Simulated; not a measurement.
# Cd2SeS: the cost of one run

Program: an electronic-structure code. Level of theory: reference: DFT, PBE, plane waves, PAW. These are calculated values, not measurements.

2 further runs of the same task are left out: 1 for a known fault of the program, 1 that didn't finish. Runs told in other sessions of the task aren't counted.

## (1) Starting point

It takes space group P3m1 (No. 156, trigonal). Conventional cell: a = 4.251 Å, b = 4.251 Å, c = 6.929 Å, α = 90.00°, β = 90.00°, γ = 120.00°. Cd (site symmetry 3m) has 1 S at 2.55 Å and 3 Se at 2.63 Å in its first shell of neighbours. Cd (site symmetry 3m) is surrounded by 3 S at 2.57 Å and 1 Se at 2.66 Å. Around Se (site symmetry 3m) lie 4 Cd at 2.63 to 2.66 Å. S (site symmetry 3m) is surrounded by 4 Cd at 2.55 to 2.57 Å.

As a file:

```
Cd Se S
1.0
     4.25058    0.00000    0.00000
    -2.12529    3.68111    0.00000
     0.00000    0.00000    6.92932
Cd Se S
2 1 1
Direct
  0.00000 0.00000 0.48932
  0.33333 0.66667 0.01058
  0.33333 0.66667 0.62643
  0.00000 0.00000 0.12167
```

## (2) Baseline

The input, input.yaml:

```yaml
crystal:
  lattice:
    - [4.2505758424, 0.0, 0.0]
    - [-2.1252879212, 3.6811066602, 0.0]
    - [0.0, 0.0, 6.9293159014]
  atoms:
    - { symbol: Cd, position: [0.0, 0.0, 0.4893169006] }
    - { symbol: Cd, position: [0.3333333333, 0.6666666667, 0.0105805835] }
    - { symbol: Se, position: [0.3333333333, 0.6666666667, 0.6264328148] }
    - { symbol: S, position: [0.0, 0.0, 0.1216687011] }
kpoints:
  mp_grid: { grid: [6, 6, 4] }
hamiltonian:
  xc: pbe
scf:
  occupations: { method: fixed }
  n_extra_bands: 5
output:
  forces: true
  stress: true
  eigenvalues: true
```

Started as:

```sh
$ dft run input.yaml --threads 4 --pin off --max-ram 4608MiB --backend cpu --events-out ev --progress --plain --runs-dir out
```

**Question.** How long does this run take on 4 threads of Intel Xeon at 2.50GHz (Skylake/Cascade Lake), shared host, and how much memory does it need?

About 5.1 s, with a peak of 0.44 GiB.
